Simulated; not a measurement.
# HgI: normal modes, part 2 of 3

The task, for HgI: relax the cell and compute the harmonic modes.

DFT PBEsol, scalar-relativistic, plane waves, PAW. The steps go on from the part before.

### Step 4. Relaxing cell and atoms

input.yaml reads:

```yaml
crystal:
  lattice:
    - [-2.4346128859, 2.4346128859, 5.8197637211]
    - [2.4346128859, -2.4346128859, 5.8197637211]
    - [2.4346128859, 2.4346128859, -5.8197637211]
  atoms:
    - { symbol: Hg, position: [0.112383397, 0.112383397, 0.0] }
    - { symbol: Hg, position: [0.887616603, 0.887616603, 0.0] }
    - { symbol: I, position: [0.3483179359, 0.3483179359, 0.0] }
    - { symbol: I, position: [0.6516820641, 0.6516820641, 0.0] }
basis:
  ecutwfc: 420
kpoints:
  mp_grid: { grid: [8, 8, 8] }
hamiltonian:
  xc: pbesol
scf:
  occupations: { method: gaussian, width: 0.02 }
output:
  forces: true
  stress: true
  eigenvalues: true
  write_density: true
  write_potential: true
  elf: true
  volumetric_format: npy
relax:
  adjacent_minimum: "off"
  f_tol: 0.005
  max_steps: 80
  cell: { stress_tol: 0.05 }
```

Started as:

```
$ dft run input.yaml --threads 2 --pin off --max-ram 5120MiB --backend cpu --events-out ev --progress --plain --runs-dir out
```

The program printed:

```text
Warning: RAYON_NUM_THREADS=2 ignored (pool sized by the plan → 2); use --threads N
Engine: dft, aarch64-unknown-linux-gnu
Pseudopotentials: kind: paw
Pseudopotential: Hg, paw, valence charge 20, recommended cutoff 420 eV (normal), Hg.paw
Pseudopotential: I, paw, valence charge 17, recommended cutoff 420 eV (normal), I.paw
Functional definition: PBEsol
  exchange = pbesol_x
  correlation = pbesol_c
Crystal: 4 atoms, lattice volume = 137.983 Å³
Basis set: ecut = 420 eV, 2679 PW (Γ), exchange–correlation on 96×96×96 points (8 copies of the dense FFT grid, shifted against one another)
Bands: 45, of which v1, the nominal top of the filled ones, is band 37 counted from 1 (36 counted from 0)
Symmetry: 16 space group operations
Space group: I4/mmm (ITA 139), of the structure as read, at distance tolerance 5.2e-5 Å
k-points: 59 of 512
Non-local potential: Hg, projectors of the file, l = 0: 3, l = 1: 2, l = 2: 2, l = 3: 1
Non-local potential: I, projectors of the file, l = 0: 2, l = 1: 2, l = 2: 2, l = 3: 2
PAW form: soft (Blöchl's): semilocal exchange-correlation on the pseudo side does not see the compensation charge
PAW frozen core: Hg, regenerated for the run's functional, and the local potential with it (the file was generated under x = pbe(κ = 0.804, μ = 0.2195149727645171), c = pbe(β = 0.06672455060314922))
PAW frozen core: I, regenerated for the run's functional, and the local potential with it (the file was generated under x = pbe(κ = 0.804, μ = 0.2195149727645171), c = pbe(β = 0.06672455060314922))
PAW one-centre angular grid: Hg, 590 points (default); XC on 64 Gauss nodes
PAW one-centre angular grid: I, 590 points (default); XC on 64 Gauss nodes
Initial density: superposition of atomic densities (neutral atoms: chi_scale 0, normalization atom), corrected by the library's trained network
Initial wavefunctions: pseudopotential atomic-orbital guess
Functional: x = pbesol(κ = 0.804, μ = 0.12345679012345678), c = pbesol(β = 0.046)
SCF iter   1: F=—  HF=-42201.556180 eV  |F-HF|=—  |Δ(HF+E_count)|=         —  Δρ=2.26e-3  dr2=7.79e-3  ethr=1.77e-3  ⟨swp⟩=8.5  Hψ=11871  notcnv=0  defer=4
preconditioner: auto → Resta (q_TF=auto, 2.459 Å⁻¹)  ε∞=4.3  [insulator: Δε(μ)=1.406 eV  Ē_g=10.652 eV  σ=0.020 eV  W_gap=1.00  n_scr=32 (ndim 8)  ℏωp=19.5 eV  f_vac=0.110  D(μ)=0.00/eV (n_scr^D=0)  ε∞_Penn≈4.3]
SCF iter   2: F=—  HF=-42201.554935 eV  |F-HF|=—  |Δ(HF+E_count)|=   1.24e-3  Δρ=1.16e-3  dr2=2.59e-3  ethr=1.05e-5  ⟨swp⟩=2.5  Hψ=5017  notcnv=0  defer=112
SCF iter   3: F=—  HF=-42201.554522 eV  |F-HF|=—  |Δ(HF+E_count)|=   4.13e-4  Δρ=2.80e-4  dr2=1.37e-4  ethr=3.50e-6  ⟨swp⟩=2.0  Hψ=4014  notcnv=0  defer=112
SCF iter   4: F=—  HF=-42201.554583 eV  |F-HF|=—  |Δ(HF+E_count)|=   6.07e-5  Δρ=1.21e-4  dr2=2.61e-5  ethr=1.85e-7  ⟨swp⟩=2.0  Hψ=4188  notcnv=0  defer=112
SCF iter   5: F=—  HF=-42201.554504 eV  |F-HF|=—  |Δ(HF+E_count)|=   7.87e-5  Δρ=4.01e-5  dr2=3.56e-6  ethr=3.53e-8  ⟨swp⟩=2.0  Hψ=3664  notcnv=0  defer=112
SCF iter   6: F=—  HF=-42201.554509 eV  |F-HF|=—  |Δ(HF+E_count)|=   4.66e-6  Δρ=1.09e-5  dr2=2.15e-7  ethr=4.82e-9  ⟨swp⟩=2.0  Hψ=3624  notcnv=0  defer=112
SCF iter   7: F=-42201.554509 eV  HF=-42201.554509 eV  |F-HF|=3.97e-9  |Δ(HF+E_count)|=   4.69e-7  Δρ=3.27e-6  dr2=1.76e-8  ethr=1.35e-10  ⟨swp⟩=15.6  Hψ=18809  notcnv=0
SCF 1 converged in 7 iterations: F = -42201.554509 eV  dr2 = 1.76e-8
relax step   1: F+E_penalty+E_count = -42201.55450938 eV  Δ(F+E_penalty+E_count) = +0.000e0 eV  max|allowed force component| = 3.522e-2 eV/Å  Δτ_max = 0.0000 Å  P = -0.042 GPa  Ω = 137.983 Å³  (7 SCF iters, dr2 threshold 1.00e-7 eV, accepted)
Crystal: 4 atoms, lattice volume = 137.277 Å³
Basis set: ecut = 420 eV, 2663 PW (Γ), exchange–correlation on 96×96×96 points (8 copies of the dense FFT grid, shifted against one another)
Initial density: handed on by an earlier stage of this run
Initial wavefunctions: those handed on with the density
iter 1 solved again at ethr=6.58e-7 eV; its pass at ethr=3.10e-3 eV (dr2=4.87e-4 eV) is discarded
SCF iter   1: F=—  HF=-42201.555451 eV  |F-HF|=—  |Δ(HF+E_count)|=         —  Δρ=4.07e-4  dr2=3.35e-4  ethr=6.58e-7  ⟨swp⟩=3.0  Hψ=12686  notcnv=0
preconditioner: auto → Resta (q_TF=auto, 2.461 Å⁻¹)  ε∞=4.3  [insulator: Δε(μ)=1.364 eV  Ē_g=10.684 eV  σ=0.020 eV  W_gap=1.00  n_scr=32 (ndim 8)  ℏωp=19.5 eV  f_vac=0.103  D(μ)=0.00/eV (n_scr^D=0)  ε∞_Penn≈4.3]
SCF iter   2: F=—  HF=-42201.555363 eV  |F-HF|=—  |Δ(HF+E_count)|=   8.76e-5  Δρ=1.83e-4  dr2=4.80e-5  ethr=4.53e-7  ⟨swp⟩=2.0  Hψ=4366  notcnv=0
SCF iter   3: F=—  HF=-42201.555238 eV  |F-HF|=—  |Δ(HF+E_count)|=   1.25e-4  Δρ=5.31e-5  dr2=2.45e-6  ethr=6.49e-8  ⟨swp⟩=2.0  Hψ=4366  notcnv=0
SCF iter   4: F=—  HF=-42201.555238 eV  |F-HF|=—  |Δ(HF+E_count)|=   3.06e-8  Δρ=9.06e-6  dr2=1.20e-7  ethr=3.31e-9  ⟨swp⟩=2.3  Hψ=4168  notcnv=0
SCF iter   5: F=-42201.555238 eV  HF=-42201.555238 eV  |F-HF|=2.17e-9  |Δ(HF+E_count)|=   2.96e-8  Δρ=2.16e-6  dr2=8.13e-9  ethr=1.05e-10  ⟨swp⟩=10.7  Hψ=17271  notcnv=0
SCF 2 converged in 5 iterations: F = -42201.555238 eV  dr2 = 8.13e-9
relax step   2: F+E_penalty+E_count = -42201.55523846 eV  Δ(F+E_penalty+E_count) = -7.291e-4 eV  max|allowed force component| = 2.069e-3 eV/Å  Δτ_max = 0.0075 Å  P = -0.005 GPa  Ω = 137.277 Å³  energy of the carried Pulay correction = +1.266e-4 eV  (5 SCF iters, dr2 threshold 7.75e-8 eV, accepted)
Crystal: 4 atoms, lattice volume = 136.663 Å³
iter 1 solved again at ethr=5.09e-7 eV; its pass at ethr=3.10e-3 eV (dr2=3.77e-4 eV) is discarded
SCF iter   1: F=—  HF=-42201.555884 eV  |F-HF|=—  |Δ(HF+E_count)|=         —  Δρ=2.20e-4  dr2=1.60e-4  ethr=5.09e-7  ⟨swp⟩=3.0  Hψ=13578  notcnv=0
preconditioner: auto → Resta (q_TF=auto, 2.463 Å⁻¹)  ε∞=4.4  [insulator: Δε(μ)=1.325 eV  Ē_g=10.688 eV  σ=0.020 eV  W_gap=1.00  n_scr=32 (ndim 8)  ℏωp=19.6 eV  f_vac=0.101  D(μ)=0.00/eV (n_scr^D=0)  ε∞_Penn≈4.4]
SCF iter   2: F=—  HF=-42201.555843 eV  |F-HF|=—  |Δ(HF+E_count)|=   4.12e-5  Δρ=1.02e-4  dr2=2.87e-5  ethr=2.16e-7  ⟨swp⟩=2.4  Hψ=3394  notcnv=0
SCF iter   3: F=—  HF=-42201.555728 eV  |F-HF|=—  |Δ(HF+E_count)|=   1.15e-4  Δρ=2.36e-5  dr2=1.03e-6  ethr=3.88e-8  ⟨swp⟩=2.1  Hψ=3509  notcnv=0
SCF iter   4: F=—  HF=-42201.555728 eV  |F-HF|=—  |Δ(HF+E_count)|=   8.57e-8  Δρ=7.08e-6  dr2=1.12e-7  ethr=1.39e-9  ⟨swp⟩=2.0  Hψ=3773  notcnv=0
SCF iter   5: F=-42201.555728 eV  HF=-42201.555728 eV  |F-HF|=6.89e-9  |Δ(HF+E_count)|=   2.14e-8  Δρ=2.11e-6  dr2=1.10e-8  ethr=7.71e-11  ⟨swp⟩=10.7  Hψ=16268  notcnv=0
SCF 3 converged in 5 iterations: F = -42201.555728 eV  dr2 = 1.10e-8
relax step   3: F+E_penalty+E_count = -42201.55572842 eV  Δ(F+E_penalty+E_count) = -4.900e-4 eV  max|allowed force component| = 2.490e-3 eV/Å  Δτ_max = 0.0010 Å  P = +0.011 GPa  Ω = 136.663 Å³  energy of the carried Pulay correction = +2.372e-4 eV  (5 SCF iters, dr2 threshold 5.70e-8 eV, accepted)
Crystal: 4 atoms, lattice volume = 136.636 Å³
iter 1 solved again at ethr=6.07e-8 eV; its pass at ethr=3.10e-3 eV (dr2=4.49e-5 eV) is discarded
SCF iter   1: F=—  HF=-42201.555885 eV  |F-HF|=—  |Δ(HF+E_count)|=         —  Δρ=1.17e-4  dr2=2.60e-5  ethr=6.07e-8  ⟨swp⟩=3.0  Hψ=13566  notcnv=0
preconditioner: auto → Resta (q_TF=auto, 2.463 Å⁻¹)  ε∞=4.4  [insulator: Δε(μ)=1.315 eV  Ē_g=10.684 eV  σ=0.020 eV  W_gap=1.00  n_scr=32 (ndim 8)  ℏωp=19.6 eV  f_vac=0.101  D(μ)=0.00/eV (n_scr^D=0)  ε∞_Penn≈4.4]
SCF iter   2: F=—  HF=-42201.555896 eV  |F-HF|=—  |Δ(HF+E_count)|=   1.08e-5  Δρ=5.11e-5  dr2=3.43e-6  ethr=3.52e-8  ⟨swp⟩=2.9  Hψ=4255  notcnv=0
SCF iter   3: F=—  HF=-42201.555769 eV  |F-HF|=—  |Δ(HF+E_count)|=   1.27e-4  Δρ=1.41e-5  dr2=2.28e-7  ethr=4.64e-9  ⟨swp⟩=2.8  Hψ=4185  notcnv=0
SCF iter   4: F=-42201.555769 eV  HF=-42201.555769 eV  |F-HF|=3.95e-9  |Δ(HF+E_count)|=   2.77e-9  Δρ=2.29e-6  dr2=9.01e-9  ethr=1.47e-11  ⟨swp⟩=8.0  Hψ=17176  notcnv=0
SCF 4 converged in 4 iterations: F = -42201.555769 eV  dr2 = 9.01e-9
relax step   4: F+E_penalty+E_count = -42201.55576949 eV  Δ(F+E_penalty+E_count) = -4.107e-5 eV  max|allowed force component| = 3.512e-3 eV/Å  Δτ_max = 0.0016 Å  P = -0.022 GPa  Ω = 136.636 Å³  energy of the carried Pulay correction = +2.421e-4 eV  (4 SCF iters, dr2 threshold 1.09e-8 eV, accepted)
Initial wavefunctions: pseudopotential atomic-orbital guess (no wavefunctions were taken with the density)
iter 1 solved again at ethr=6.45e-7 eV; its pass at ethr=3.10e-3 eV (dr2=4.77e-4 eV) is discarded
SCF iter   1: F=—  HF=-42201.555676 eV  |F-HF|=—  |Δ(HF+E_count)|=         —  Δρ=1.51e-5  dr2=6.34e-8  ethr=6.45e-7  ⟨swp⟩=3.4  Hψ=18678  notcnv=0
eigensolver tolerance schedule: the retry pair's looser diagonalisation over-reported the residual by 7520.83 of it (diagonalisation noise at an unbounded share of the residual, at the tolerance the schedule requests for it); recorded, not acted on — ethr = c·dr2/N_el stays at c = 1.0e-1
preconditioner: auto → Resta (q_TF=auto, 2.463 Å⁻¹)  ε∞=4.4  [insulator: Δε(μ)=1.316 eV  Ē_g=10.684 eV  σ=0.020 eV  W_gap=1.00  n_scr=32 (ndim 8)  ℏωp=19.6 eV  f_vac=0.101  D(μ)=0.00/eV (n_scr^D=0)  ε∞_Penn≈4.4]
SCF iter   2: F=—  HF=-42201.555567 eV  |F-HF|=—  |Δ(HF+E_count)|=   1.10e-4  Δρ=7.69e-6  dr2=1.64e-8  ethr=8.57e-11  ⟨swp⟩=3.0  Hψ=5273  notcnv=0
SCF iter   3: F=—  HF=-42201.555567 eV  |F-HF|=—  |Δ(HF+E_count)|=   1.71e-8  Δρ=1.02e-6  dr2=1.08e-9  ethr=2.21e-11  ⟨swp⟩=3.0  Hψ=4941  notcnv=0
SCF iter   4: F=—  HF=-42201.555567 eV  |F-HF|=—  |Δ(HF+E_count)|=  8.08e-10  Δρ=2.73e-7  dr2=2.03e-10  ethr=1.46e-12  ⟨swp⟩=2.0  Hψ=3776  notcnv=0
SCF iter   5: F=-42201.555567 eV  HF=-42201.555567 eV  |F-HF|=1.46e-11  |Δ(HF+E_count)|=  2.18e-10  Δρ=1.17e-7  dr2=3.19e-11  ethr=1.00e-12  ⟨swp⟩=8.1  Hψ=13061  notcnv=0
SCF 5 converged in 5 iterations: F = -42201.555567 eV  dr2 = 3.19e-11
relax step   5: F+E_penalty+E_count = -42201.55556671 eV  Δ(F+E_penalty+E_count) = +2.028e-4 eV  max|allowed force component| = 3.531e-3 eV/Å  Δτ_max = 0.0000 Å  P = -0.021 GPa  Ω = 136.636 Å³  stress off target by 3.54e-2 GPa  SCF on the basis re-selected at this cell (its energy is not comparable with the rows above)  (5 SCF iters)
basis re-selected at this cell: Δ(F+E_penalty+E_count) = +2.028e-4 eV, ΔP = +0.001 GPa vs the last step (what re-selecting the basis moved, of the pressure what is left beyond the Pulay correction that the steps carried, after the strain that the cell walked since its last selection, with what the two solves' SCF thresholds leave and, on support functions, any second-order correction that the steps lacked; it is no measure of the basis error at this ecutwfc). This SCF's stress stands 3.54e-2 GPa from its target on what of the cell is left free (relax.cell.stress_tol is 5.00e-2 GPa) and its largest allowed force component is 3.53e-3 eV/Å (relax.f_tol is 5.00e-3 eV/Å): within both
SCF converged after 5 iterations
Free energy (F): -42201.555567 eV
Harris-Foulkes:  -42201.555567 eV  (|F-HF|=1.46e-11)
Internal energy: -42201.555567 eV  (E = F + TS)
E sigma→0 (E₀):  -42201.555567 eV
Fermi energy:    8.165935 eV
--- Per-component energies (eV) ---
  E_band       = -1720.481090
  E_kinetic    = 1585.632171
  E_local      = -10277.037148  (includes V_loc(G=0)·N_el)
  E_nonlocal   = -24.890363
  E_hartree    = 4747.619200
  E_xc         = -690.707593
  E_vxc        = -778.143482  (∫ρ·V_xc dr)
  E_paw        = -29074.271742  (= ΣΔE_a)
  E_vpaw       = -1721.282629  (= ΣTr[D̂ρ^β])
  E_aug_tail   = 0.001809  (compensation charges beyond the density's cutoff)
  E_ewald      = -8469.383487
  E_core_change = 1.481587  (= ΣΔE_core)
  E_smearing   = -0.000000  (= −TS)
  E_closure    = 0.000000  (closes the sum)
  Σ components = -42201.555567   (vs F -42201.555567, Δ=0.00e0)
--- Forces (eV/Å), atoms counted from 1 ---
  atom   1  Hg     0.00000000     0.00000000     0.00188987
  atom   2  Hg    -0.00000000     0.00000000    -0.00188987
  atom   3  I      0.00000000     0.00000000    -0.00353060
  atom   4  I     -0.00000000     0.00000000     0.00353060
  max |Σ_I F_I| component: 7.37e-18 eV/Å
--- Stress (GPa, compression-positive) ---
       -0.013792       0.000000       0.000000
        0.000000      -0.013792       0.000000
        0.000000       0.000000      -0.035401
  P = ⅓ Tr σ = -0.0210 GPa (-0.210 kbar)
--- Band table (eV; the first three rows and the last of 59) ---
  k-point 0: bands = ["-106.3315", "-106.3257", "-54.8811", "-54.7557", "-54.6872", "-54.6872", "-54.6762", "-54.6762", "-36.7190", "-36.7150", "-36.6758", "-36.6758", "-36.6753", "-36.6753", "-36.5627", "-36.5620", "-36.5620", "-36.5618", "-4.9368", "-4.0212", "0.3034", "1.3194", "1.3194", "1.8706", "1.8764", "2.0304", "2.0805", "2.1366", "2.1366", "2.5430", "4.1740", "4.4413", "4.5629", "5.8725", "5.8725", "6.3847", "6.3847", "10.4502", "12.4948", "12.4948", "13.1467", "14.0059", "14.0969", "16.0166", "16.0166"]
  k-point 1: bands = ["-106.3315", "-106.3257", "-54.8811", "-54.7558", "-54.6872", "-54.6872", "-54.6762", "-54.6762", "-36.7190", "-36.7150", "-36.6758", "-36.6758", "-36.6754", "-36.6753", "-36.5626", "-36.5621", "-36.5619", "-36.5618", "-4.8765", "-4.0406", "0.3084", "1.2934", "1.3164", "1.8380", "1.8878", "2.0179", "2.0260", "2.1387", "2.1939", "2.4995", "3.8549", "4.3250", "4.4795", "5.7421", "6.2954", "6.4961", "6.9488", "10.4745", "11.3841", "12.1594", "13.4548", "14.0702", "14.5966", "14.9478", "16.3206"]
  k-point 2: bands = ["-106.3315", "-106.3257", "-54.8810", "-54.7558", "-54.6872", "-54.6872", "-54.6762", "-54.6762", "-36.7191", "-36.7150", "-36.6761", "-36.6757", "-36.6754", "-36.6751", "-36.5625", "-36.5622", "-36.5619", "-36.5618", "-4.7333", "-4.0977", "0.3166", "1.2364", "1.3099", "1.8053", "1.9198", "1.9854", "2.0219", "2.1408", "2.2582", "2.4330", "3.4596", "4.2263", "4.7875", "5.4462", "6.0602", "6.7859", "7.2488", "10.5767", "11.3791", "11.9279", "12.9829", "13.4363", "14.2530", "15.3415", "16.5997"]
  k-point 58: bands = ["-106.3315", "-106.3257", "-54.8810", "-54.7558", "-54.6872", "-54.6872", "-54.6762", "-54.6762", "-36.7193", "-36.7148", "-36.6763", "-36.6763", "-36.6748", "-36.6748", "-36.5626", "-36.5621", "-36.5620", "-36.5617", "-4.5954", "-4.3958", "0.2877", "1.2390", "1.2390", "1.8389", "1.9055", "2.0443", "2.0492", "2.0688", "2.3160", "2.3160", "3.3050", "5.2327", "5.2899", "5.2899", "6.5487", "6.8683", "6.8683", "9.7208", "11.7098", "12.6331", "14.0582", "14.0582", "14.8497", "14.8497", "15.1890"]
--- Relaxed structure (4 steps of the walk, 4 accepted, 1 SCFs on fresh bases) ---
  F+E_penalty+E_count = -42201.55556671 eV   max|allowed force component| = 3.531e-3 eV/Å   (the final SCF, on the basis selected at the relaxed cell)
  cell:  # Å, volume = 136.6355 Å³
    - [-2.4204302232915538, 2.4204302232915538, 5.830670623220015]
    - [2.4204302232915538, -2.4204302232915538, 5.830670623220015]
    - [2.4204302232915538, 2.4204302232915538, -5.830670623220015]
  atoms:
    - { symbol: Hg, position: [0.11225292317429843, 0.11225292317429843, 2.9419526715409227e-34] }
    - { symbol: Hg, position: [0.8877470768257015, 0.8877470768257015, 3.490459309582205e-34] }
    - { symbol: I, position: [0.34878811704459844, 0.34878811704459844, -2.782167450300345e-34] }
    - { symbol: I, position: [0.6512118829554014, 0.6512118829554014, -2.642081576760483e-34] }
```

It took 40 s on 2 threads of Arm Neoverse V2, shared host; peak memory 0.61 GiB.

The steps of the relaxation:

| step | energy from step 1 (eV/cell) | largest force component (eV/Å) | pressure (GPa) | volume (Å³) |
| --- | --- | --- | --- | --- |
| 1 | 0.0000 | 0.0352 | -0.04 | 137.98 |
| 2 | -0.0007 | 0.0021 | -0.01 | 137.28 |
| 3 | -0.0012 | 0.0025 | 0.01 | 136.66 |
| 4 | -0.0013 | 0.0035 | -0.02 | 136.64 |
| 5 | -0.0011 | 0.0035 | -0.02 | 136.64 |

Step 1 is the start. Step 5 repeats the geometry before it on a plane-wave basis chosen anew for that cell, so its energy need not be comparable with the rows above.

Lengths and angles in the start's conventional setting:

|  | before | after | change |
| --- | --- | --- | --- |
| a (Å) | 4.869 | 4.841 | -0.6 % |
| b (Å) | 4.869 | 4.841 | -0.6 % |
| c (Å) | 11.640 | 11.661 | +0.2 % |
| volume (Å³/atom) | 34.50 | 34.16 | -1.0 % |
| shortest distance (Å) | 2.616 | 2.618 | +0.1 % |
| space group (0.01 Å) | I4/mmm | I4/mmm | same |

Forces and stress were held to the start's 16 operations: a distortion of lower symmetry was not tested.

Axes a, b and c in the maps are those of this run's conventional cell (a, b, c = 4.841, 4.841, 11.661 Å).

Density in a lattice plane of the grid's cell (edges 4.84 and 11.66 Å, at 0.000 of the third edge), which holds Hg and I.

Values in e/Å³, 12 rows by 6 columns:
```
12.25  1.57  0.06  0.02  0.06  1.57
 5.22  0.70  0.05  0.02  0.05  0.69
 0.57  0.25  0.04  0.01  0.04  0.25
16.81  1.05  0.10  0.02  0.10  1.06
 1.26  0.46  0.06  0.02  0.06  0.46
 0.11  0.06  0.02  0.01  0.02  0.06
 1.26  0.46  0.06  0.02  0.06  0.46
16.81  1.06  0.10  0.02  0.10  1.05
 0.57  0.25  0.04  0.01  0.04  0.25
 5.22  0.69  0.05  0.02  0.05  0.70
12.25  1.57  0.06  0.02  0.06  1.57
 0.50  0.21  0.03  0.01  0.03  0.21
```
Columns run along the first of these edges and rows up along the second, over one cell in 6 and 12 even steps from the bottom left corner. Atoms in the plane (fractional): Hg at (0.00, 0.11), Hg at (0.00, 0.89), I at (0.00, 0.35), I at (0.00, 0.65).

ELF in the same plane.

Values, 12 rows by 6 columns:
```
0.64 0.43 0.14 0.02 0.14 0.43
0.49 0.34 0.08 0.02 0.08 0.34
0.59 0.54 0.10 0.01 0.10 0.54
0.43 0.62 0.58 0.02 0.58 0.62
0.60 0.70 0.36 0.02 0.36 0.70
0.13 0.08 0.02 0.01 0.02 0.08
0.60 0.70 0.36 0.02 0.36 0.70
0.43 0.62 0.58 0.02 0.58 0.62
0.59 0.54 0.10 0.01 0.10 0.54
0.49 0.34 0.08 0.02 0.08 0.34
0.64 0.43 0.14 0.02 0.14 0.43
0.33 0.32 0.09 0.01 0.09 0.32
```
Columns run along the first of these edges and rows up along the second, over one cell in 6 and 12 even steps from the bottom left corner. Atoms in the plane (fractional): Hg at (0.00, 0.11), Hg at (0.00, 0.89), I at (0.00, 0.35), I at (0.00, 0.65).

Both are smooth fields of the valence electrons: close to the nuclei they are not physical.

Maxima of ELF outside the ion cores: 0.78 beside I, off the lines to its neighbours, 1.3 Å from I.

[end of part 2 of 3]
